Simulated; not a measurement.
Runs of the program on TaF3. The structure is cubic, space group Pm-3m (No. 221). The conventional cell has a = 3.901 Å, b = 3.901 Å, c = 3.901 Å, α = 90.00°, β = 90.00°, γ = 90.00°. Ta (site symmetry m-3m) is surrounded by 6 F at 1.95 Å. F (site symmetry 4/mmm) has 2 Ta at 1.95 Å as nearest neighbours.

```tsv
level	cutoff (eV)	gap on the mesh (eV)	pressure (GPa)	relaxed volume (Å³/atom)
BLYP	420	none	0.0	17.99
r2SCAN	500	none	0.0	(a)
revPBE	420	none	0.0	17.90
PBEsol	420	none	0.0	16.91
RPBE	420	none	0.0	(b)
```

Alike in all rows: task relaxation of cell and atoms; potentials or basis built-in PAW; no spin polarisation; cell relaxed; k mesh 5 × 5 × 5; smearing fermi-dirac 0.05 eV.

**Question.** Estimate the missing entries.

**Answer.** (a) 17.09; (b) 18.01.

Caveats: the plane-wave basis is chosen anew once the cell has moved, so the energies of steps on either side of that aren't comparable; the PAW data sets come from PBE, with cores solved anew for the run's functional, which leaves a small shift of forces and pressure; the volume moved by over 15 % (some runs).

A k mesh can miss the band edges, and the runs leave out spin-orbit coupling on Ta.

A gap of «none» marks a metal or a gap under the smearing width.

Wall-clock times with 4 atoms in the input: PBEsol cell relaxation, 5.8 s; revPBE cell relaxation, 6.9 s; BLYP cell relaxation, 7 s; RPBE cell relaxation, 7.4 s; r2SCAN cell relaxation, 10 s. They ran on 2 threads of Arm Neoverse V1. The times give a sense of scale, and aren't a controlled comparison. The hosts were shared, so the times are rough. The program was a development build.
